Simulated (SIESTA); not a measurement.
TaAu, 6 atoms in the cell. The cell holds a slab with vacuum, 6 atoms: a = 2.914 Å, b = 2.914 Å, c = 25.247 Å, α = 90.00°, β = 90.00°, γ = 90.00°. 

```yaml
Program: SIESTA 5.4.2
Task: band structure
Functional: PBE
Potentials_or_basis: SG15 1.2 (PBE files) or PseudoDojo by element
Basis: DZP (energy shift 0.003 Ry; two zetas on semicore shells)
Grid_cutoff: 800 Ry
Energy_shift: 0.003 Ry
k_mesh: 9 × 9 × 1
Occupations: fermi-dirac, width 0.05 eV
Spin: no spin polarisation
dipole_correction: yes
```

Potentials or basis: SG15 1.2 (PBE files) or PseudoDojo by element, DZP (energy shift 0.003 Ry; two zetas on semicore shells).

Launch:

```bash
$ siesta TaAu.fdf > TaAu.out 2>&1
```

Hardware: 1 thread of Arm Neoverse V2 (shared host).

Problem. How long does it take, and how much memory?

Solution. Run time: 3.1 min on 1 thread of Arm Neoverse V2, on a shared host, peak memory 0.56 GiB. Counts: scf iterations 26, k points 41, bands 180.
